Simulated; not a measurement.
## Pb: the effect of functional

Pb:

```xyz
1
Lattice="-1.9529 1.9529 1.9529 1.9529 -1.9529 1.9529 1.9529 1.9529 -1.9529" Properties=species:S:1:pos:R:3 pbc="T T T"
Pb    0.0000    0.0000    0.0000
```

This isn't the form of Pb at room conditions, which is fcc.

The cell isn't the ideal one: volume scaled by 0.96.

Alike in all runs:

- Program: an electronic-structure code
- Task: single point
- Potentials or basis: all-electron LAPW, scalar-relativistic
- Basis error allowed: 0.001 eV/atom
- k mesh: 9 × 9 × 9
- Occupations: fermi-dirac, width 0.05 eV
- Spin: no spin polarisation

```tsv
functional	cutoff	pressure (GPa)
LDA	169 eV (chosen from the basis error)	?
PBEsol	169 eV (chosen from the basis error)	-0.2
r2SCAN	168 eV (chosen from the basis error)	1.5
```

**Question.** What does the run with functional LDA give?

**Answer.** Pressure -1.8 GPa.

Runs at the PBE level aren't shown here.

Wall-clock times: LDA single point, 3 s; PBEsol single point, 3 s; r2SCAN single point, 4.5 s. They ran on one thread of Arm Neoverse V2. This isn't a like-for-like benchmark. The hosts were shared, so the times are rough. The program was a development build.
